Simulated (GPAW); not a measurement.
A run of GPAW 26.7.0:

The input run.py:

```python
from ase import Atoms
from ase.dft.bandgap import bandgap
from ase.io import write
from gpaw import GPAW, PW

atoms = Atoms(['Ge', 'Mg', 'Mg'],
              cell=[[0.0, 3.189, 3.189],
                    [3.189, 0.0, 3.189],
                    [3.189, 3.189, 0.0]],
              scaled_positions=[[0.0, 0.0, 0.0],
                                [0.75, 0.75, 0.75],
                                [0.25, 0.25, 0.25]],
              pbc=True)

calc = GPAW(mode=PW(800),
            xc='TB09',
            kpts={'size': (8, 8, 8), 'gamma': True},
            occupations={'name': 'fermi-dirac', 'width': 0.05},
            nbands=22,
            convergence={'density': 1e-05, 'energy': 1e-05},
            eigensolver='cg',
            maxiter=150,
            txt='gpaw.txt')
atoms.calc = calc
energy = atoms.get_potential_energy()
calc.write('gs.gpw')
write('result.traj', atoms)
print('Fermi level:', round(calc.get_fermi_level(), 4), 'eV')
print(f'Gap: {bandgap(calc)[0]:.4f} eV, direct: {bandgap(calc, direct=True)[0]:.4f} eV')
```

Potentials or basis: GPAW PAW data sets for LDA (gpaw-data 1.2.1), pw.

Launch:

```bash
$ OMP_NUM_THREADS=1 python run.py
```

Hardware: 1 thread of AMD EPYC 7R43 64-Core Processor (Zen 3) (shared host).

Q: Estimate the wall time of this run.

A: Run time: 110 s on 1 thread of AMD EPYC 7R43 64-Core Processor (Zen 3), with other jobs on the host, peak memory 0.3 GiB. Counts: scf iterations 26.
